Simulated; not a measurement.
## SnI4, one structure, two calculations

Cell: a structure deposited in the COD, its atoms then relaxed with PBE in this cell.

Space group Pa-3 (No. 205); a = 12.2600 Å.

| site | Wyckoff | site symmetry | x | y | z |
| --- | --- | --- | --- | --- | --- |
| Sn | 8c | .3. | 0.1292 | 0.1292 | 0.1292 |
| I9 | 8c | .3. | 0.2565 | 0.2565 | 0.2565 |
| I17 | 24d | 1 | 0.0051 | 0.9991 | 0.2577 |

One atom of each set is listed.

First run. Computed with an electronic-structure code: DFT, PBE, plane waves and PAW, scalar-relativistic, 420 eV cutoff, Γ-centred 3×3×3 k-points, Fermi–Dirac smearing 0.02 eV.

| site | V_zz (10²¹ V/m²) | η |
| --- | --- | --- |
| Sn | -0.43 | 0.00 |
| I9 | 86.7 | 0.00 |
| I17 | 84.9 | 0.01 |

Second run. The same atoms and settings, except that the functional is LDA.

Problem. What does the second run give?

Solution. 

```json
{"site": "Sn", "V_zz": "-0.42", "η": "0.00", "change of V_zz": "+0.01"}
{"site": "I9", "V_zz": "87.1", "η": "0.00", "change of V_zz": "+0.43"}
{"site": "I17", "V_zz": "85.2", "η": "0.01", "change of V_zz": "+0.26"}
```

The largest change of V_zz is on I9, from 86.7 to 87.1.

Without spin–orbit coupling the gradients at and beside I can be off by some per cent, at some sites by more.

Of two timed runs behind this (inputs of 40 atoms), the shorter took 39 s of wall time and the longer 5.7 min, on 4 threads of AMD EPYC 9R45 (Zen 5) or Intel Xeon Platinum 8259CL (Skylake/Cascade Lake). The hosts were shared with other jobs. The program was a development build.
